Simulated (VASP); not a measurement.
# In2Se3 (P-1) in VASP: further runs, part 2 of 3

VASP 6.6.1. The steps go on from the part before.

**4. Density of states, PBEsol**

Contents of POSCAR:

```
In2Se3
1.0
    3.9754087609      0.0000000000      0.0000000000
    1.9860987340      3.4440312671      0.0000000000
    0.0164400351      0.0283337680      9.8640783640
In Se
2 3
Direct
    0.6668480600      0.6658312300      0.1896293000
    0.3331519400      0.3341687700      0.8103707000
    0.6665612000      0.6688156900      0.6763452800
    0.3334388000      0.3311843100      0.3236547200
    0.0000000000      0.0000000000      0.0000000000
```

Contents of INCAR.step1:

```
PREC = Accurate
ENCUT = 520
EDIFF = 1E-7
ISMEAR = 0
SIGMA = 0.02
LREAL = F
LASPH = T
NELM = 80
ALGO = Fast
ISIF = 2
LWAVE = F
LCHARG = T
GGA = PS
```

Contents of KPOINTS.step1:

```
regular mesh
0
Gamma
  8 8 3
```

Contents of INCAR.step2:

```
PREC = Accurate
ENCUT = 520
EDIFF = 1E-7
ISMEAR = -5
SIGMA = 0.02
LREAL = F
LASPH = T
NELM = 80
ALGO = Fast
ISIF = 2
LWAVE = F
LCHARG = F
GGA = PS
LORBIT = 11
NEDOS = 2001
ICHARG = 11
```

Contents of KPOINTS.step2:

```
regular mesh
0
Gamma
  12 12 5
```

Potentials or basis: VASP PAW PBE potentials, release 64 (In_d, Se).

Command:

```bash
$ cat potpaw_PBE.64/In_d/POTCAR potpaw_PBE.64/Se/POTCAR > POTCAR
$ cp INCAR.step1 INCAR
$ cp KPOINTS.step1 KPOINTS
$ mpirun -np 1 vasp_std > vasp.out
$ cp INCAR.step2 INCAR
$ cp KPOINTS.step2 KPOINTS
$ mpirun -np 1 vasp_std > vasp.out
```

OUTCAR:

```text
PREC = Accurate
   ENCUT = 520
   EDIFF = 1E-7
   ISMEAR = -5
   LREAL = F
   LASPH = T
   NELM = 80
   ISIF = 2
   GGA = PS
   LORBIT = 11
   ICHARG = 11

 ion  position               nearest neighbor table
   1  0.667  0.666  0.190-   4 2.65   4 2.65   4 2.65   5 2.96   5 2.96   5 2.96
   2  0.333  0.334  0.810-   3 2.65   3 2.65   3 2.65   5 2.96   5 2.96   5 2.96
   3  0.667  0.669  0.676-   2 2.65   2 2.65   2 2.65
   4  0.333  0.331  0.324-   1 2.65   1 2.65   1 2.65
   5  0.000  0.000  0.000-   1 2.96   2 2.96   1 2.96   2 2.96   2 2.96   1 2.96

  LATTYP: Found a triclinic cell.
 ALAT       =     6.8848328215
 B/A-ratio  =     0.5774154382
 C/A-ratio  =     1.7498277716
[... 910 lines left out ...]
 -----------------------------------------------------------------------------
  energy-cutoff  :      520.00
  volume of cell :      135.05
      direct lattice vectors                 reciprocal lattice vectors
     3.975408761  0.000000000  0.000000000     0.251546460 -0.145061431 -0.000002564
     1.986098734  3.444031267  0.000000000     0.000000000  0.290357410 -0.000834028
     0.016440035  0.028333768  9.864078364     0.000000000  0.000000000  0.101377946

 POSITION                                       TOTAL-FORCE (eV/Angst)
 -----------------------------------------------------------------------------------
      3.97652      2.29852      1.87052        -0.002700     -0.003451     -0.119519
      2.00143      1.17385      7.99356         0.002700      0.003451      0.119519
      3.98931      2.32259      6.67152        -0.001197     -0.001505     -0.014024
      1.98864      1.14978      3.19256         0.001197      0.001505      0.014024
      0.00000      0.00000      0.00000        -0.000000     -0.000000      0.000000
 -----------------------------------------------------------------------------------
    total drift:                                0.000000     -0.000000     -0.000000

  FREE ENERGIE OF THE ION-ELECTRON SYSTEM (eV)
  ---------------------------------------------------
  free  energy   TOTEN  =       -19.8755368365 eV

  energy  without entropy=      -19.8755368365  energy(sigma->0) =      -19.87553684

 total charge

# of ion       s       p       d       tot
------------------------------------------
    1        0.782   0.605   9.921  11.308
    2        0.782   0.605   9.921  11.308
    3        1.476   2.325   0.022   3.823
    4        1.476   2.325   0.022   3.823
    5        1.471   2.314   0.020   3.805
--------------------------------------------------
tot          5.987   8.174  19.906  34.067
```

OUTCAR.step1:

```text
PREC = Accurate
   ENCUT = 520
   EDIFF = 1E-7
   ISMEAR = 0
   LREAL = F
[... 936 lines left out ...]
      2.00143      1.17385      7.99356         0.002699      0.003450      0.118839
      3.98931      2.32259      6.67152        -0.001213     -0.001533     -0.012053
      1.98864      1.14978      3.19256         0.001213      0.001533      0.012053
      0.00000      0.00000      0.00000        -0.000000     -0.000000      0.000000
 -----------------------------------------------------------------------------------
    total drift:                                0.000000      0.000000     -0.000000

  FREE ENERGIE OF THE ION-ELECTRON SYSTEM (eV)
  ---------------------------------------------------
  free  energy   TOTEN  =       -19.8720508373 eV

  energy  without entropy=      -19.8720508371  energy(sigma->0) =      -19.87205084
```

OSZICAR.step1:

```text
N       E                     dE             d eps       ncg     rms          rms(c)
DAV:   1     0.387047093097E+03    0.38705E+03   -0.20321E+04  5096   0.184E+03
DAV:   2     0.297698341286E+02   -0.35728E+03   -0.35124E+03  5228   0.426E+02
DAV:   3    -0.183544535133E+02   -0.48124E+02   -0.46843E+02  6700   0.161E+02
[... 13 lines left out ...]
RMM:  17    -0.198720530175E+02    0.25061E-05   -0.12143E-05  6521   0.170E-02    0.315E-02
RMM:  18    -0.198720532722E+02   -0.25476E-06   -0.27172E-06  7825   0.112E-02    0.323E-02
RMM:  19    -0.198720519484E+02    0.13238E-05   -0.19849E-06  6227   0.728E-03    0.246E-02
RMM:  20    -0.198720509219E+02    0.10265E-05   -0.34964E-06  7019   0.949E-03    0.170E-02
RMM:  21    -0.198720508373E+02    0.84583E-07   -0.28062E-07  3944   0.449E-03
   1 F= -.19872051E+02 E0= -.19872051E+02  d E =-.176040E-09
```

It took 13 min on 1 thread of Intel Xeon 6975P-C (Granite Rapids), shared host; peak memory 1.1 GiB.

Results:

| Item | Value |
| --- | --- |
| Valence electrons inside the program's atomic spheres | In 11.31; Se 3.82, 3.81 |

States per cell in windows of 1 eV (zero at the valence-band top; states under -8 eV left out):
```csv
from (eV),total,Se3_p,Se4_p,Se5_p,In1_s,In2_s,In1_p
-8.0,0.00,0.00,0.00,0.00,0.00,0.00,0.00
-7.0,0.00,0.00,0.00,0.00,0.00,0.00,0.00
-6.0,2.49,0.14,0.14,0.20,0.41,0.41,0.01
-5.0,1.25,0.09,0.09,0.08,0.19,0.19,0.01
-4.0,2.00,0.17,0.17,0.28,0.05,0.05,0.10
-3.0,3.18,0.39,0.39,0.41,0.02,0.02,0.17
-2.0,4.59,0.75,0.75,0.49,0.02,0.02,0.20
-1.0,4.52,0.77,0.77,0.85,0.01,0.01,0.07
0.0,0.36,0.03,0.03,0.02,0.04,0.04,0.02
1.0,1.14,0.11,0.11,0.11,0.12,0.12,0.04
2.0,2.47,0.24,0.24,0.25,0.32,0.32,0.04
3.0,0.46,0.02,0.02,0.01,0.01,0.01,0.04
4.0,1.90,0.08,0.08,0.03,0.01,0.01,0.21
5.0,1.64,0.05,0.05,0.04,0.01,0.01,0.17
6.0,0.04,0.00,0.00,0.00,0.00,0.00,0.00
```

Caveat: the PAW data sets were made with another functional, which shifts forces and pressure a little.

**5. Electric field gradients, PBEsol**

Contents of INCAR:

```
PREC = Accurate ; ENCUT = 520
EDIFF = 1E-8 ; ISMEAR = 0
SIGMA = 0.02 ; LREAL = False
LASPH = True ; NELM = 60
ALGO = Normal ; ISIF = 2
LWAVE = False ; LCHARG = False
GGA = PS ; LEFG = True
```

Contents of KPOINTS:

```
regular mesh
0
Gamma
  8 8 3
```

POSCAR is that of step 4.

Potentials or basis: VASP PAW PBE potentials, release 64 (In_d, Se).

Command:

```bash
$ cat potpaw_PBE.64/In_d/POTCAR potpaw_PBE.64/Se/POTCAR > POTCAR
$ mpirun -np 1 vasp_std > vasp.out
```

OUTCAR:

```text
PREC = Accurate
   ENCUT = 520
   EDIFF = 1E-8
   ISMEAR = 0
   LREAL = False
   LASPH = True
   NELM = 60
   ISIF = 2
   GGA = PS

 ion  position               nearest neighbor table
   1  0.667  0.666  0.190-   4 2.65   4 2.65   4 2.65   5 2.96   5 2.96   5 2.96
   2  0.333  0.334  0.810-   3 2.65   3 2.65   3 2.65   5 2.96   5 2.96   5 2.96
   3  0.667  0.669  0.676-   2 2.65   2 2.65   2 2.65
   4  0.333  0.331  0.324-   1 2.65   1 2.65   1 2.65
   5  0.000  0.000  0.000-   1 2.96   2 2.96   1 2.96   2 2.96   2 2.96   1 2.96

  LATTYP: Found a triclinic cell.
 ALAT       =     6.8848328215
 B/A-ratio  =     0.5774154382
 C/A-ratio  =     1.7498277716
 COS(alpha) =     0.0010980696
 COS(beta)  =     0.2881378572
 COS(gamma) =     0.8658899423
[... 933 lines left out ...]
   1     -35.018   -35.025    70.043    -0.012     0.293     0.266
   2     -35.018   -35.025    70.043    -0.012     0.293     0.266
   3      31.054    31.238   -62.292    -0.133    -0.015     0.042
   4      31.054    31.238   -62.292    -0.133    -0.015     0.042
   5      22.066    20.858   -42.924     0.508    -0.747    -0.713
---------------------------------------------------------------------

 Electric field gradients after diagonalization (V/A^2)
 (convention: |V_zz| > |V_xx| > |V_yy|)
----------------------------------------------------------------------
 ion       V_xx      V_yy      V_zz     asymmetry (V_yy - V_xx)/ V_zz
----------------------------------------------------------------------
   1     -35.035   -35.009    70.044       0.000
   2     -35.035   -35.009    70.044       0.000
   3      31.307    30.985   -62.292       0.005
   4      31.307    30.985   -62.292       0.005
   5      22.265    20.676   -42.941       0.037
----------------------------------------------------------------------

           NMR quadrupolar parameters

 Cq : quadrupolar parameter    Cq=e*Q*V_zz/h
 eta: asymmetry parameters     (V_yy - V_xx)/ V_zz
 Q  : nuclear electric quadrupole moment in mb (millibarn)
----------------------------------------------------------------------
 ion       Cq(MHz)       eta       Q (mb)
----------------------------------------------------------------------
   1       0.169       0.000       1.000
   2       0.169       0.000       1.000
   3      -0.151       0.005       1.000
   4      -0.151       0.005       1.000
   5      -0.104       0.037       1.000
----------------------------------------------------------------------
```

OSZICAR:

```text
N       E                     dE             d eps       ncg     rms          rms(c)
DAV:   1     0.387047093097E+03    0.38705E+03   -0.20321E+04  5096   0.184E+03
DAV:   2     0.297698341286E+02   -0.35728E+03   -0.35124E+03  5228   0.426E+02
DAV:   3    -0.183544535133E+02   -0.48124E+02   -0.46843E+02  6700   0.161E+02
DAV:   4    -0.205158187460E+02   -0.21614E+01   -0.21562E+01  6232   0.343E+01
DAV:   5    -0.205758610861E+02   -0.60042E-01   -0.60017E-01  7252   0.610E+00    0.724E+00
DAV:   6    -0.199190909012E+02    0.65677E+00   -0.14927E+00  6984   0.241E+01    0.419E+00
DAV:   7    -0.198767807160E+02    0.42310E-01   -0.60808E-01  7808   0.697E+00    0.116E+00
DAV:   8    -0.198718809192E+02    0.48998E-02   -0.71380E-02  7730   0.333E+00    0.716E-01
DAV:   9    -0.198719481892E+02   -0.67270E-04   -0.53943E-03  6410   0.521E-01    0.135E-01
DAV:  10    -0.198719981351E+02   -0.49946E-04   -0.48806E-04  7936   0.260E-01    0.681E-02
DAV:  11    -0.198720425708E+02   -0.44436E-04   -0.17740E-04  7702   0.122E-01    0.147E-02
DAV:  12    -0.198720445383E+02   -0.19675E-05   -0.14015E-05  7296   0.311E-02    0.728E-03
DAV:  13    -0.198720495271E+02   -0.49887E-05   -0.68552E-06  5654   0.128E-02    0.461E-03
DAV:  14    -0.198720500162E+02   -0.48912E-06   -0.71354E-07  6386   0.504E-03    0.195E-03
DAV:  15    -0.198720501415E+02   -0.12534E-06   -0.26078E-07  4878   0.349E-03    0.109E-03
DAV:  16    -0.198720501890E+02   -0.47523E-07   -0.64541E-08  5818   0.148E-03    0.503E-04
DAV:  17    -0.198720502009E+02   -0.11896E-07   -0.30837E-08  4360   0.935E-04    0.162E-04
DAV:  18    -0.198720502082E+02   -0.72678E-08   -0.29575E-09  3240   0.395E-04
   1 F= -.19872050E+02 E0= -.19872050E+02  d E =-.172409E-09
```

It took 3.3 min on 1 thread of Intel Xeon 6975P-C (Granite Rapids), shared host; peak memory 0.46 GiB.

What came out:

| Property | Result |
| --- | --- |
| Free energy | -19.8721 eV |
| Pressure | -0.9 GPa |
| Largest force | 0.119 eV/Å |
| Band gap on the k mesh | 0.15 eV, indirect (least direct gap 0.51 eV) |

Forces in eV/Å, atoms in the order of the input:
```
In  -0.003 -0.003 -0.119
In   0.003  0.003  0.119
Se  -0.001 -0.002 -0.012
Se   0.001  0.002  0.012
Se   0.000  0.000  0.000
```

Electric field gradients, principal values (V/Å²):
| atom | Vxx | Vyy | Vzz |
| --- | --- | --- | --- |
| 1 In | -35.009 | -35.035 | 70.044 |
| 2 In | -35.009 | -35.035 | 70.044 |
| 3 Se | 30.985 | 31.307 | -62.292 |
| 4 Se | 30.985 | 31.307 | -62.292 |
| 5 Se | 20.676 | 22.265 | -42.941 |

Caveat: the PAW data sets were made with another functional, which shifts forces and pressure a little; spin-orbit coupling is left out, which moves the levels of the heavy elements; an odd mesh through Γ misses points on the zone boundary, where band edges often lie.

(Continued in part 3 of 3.)
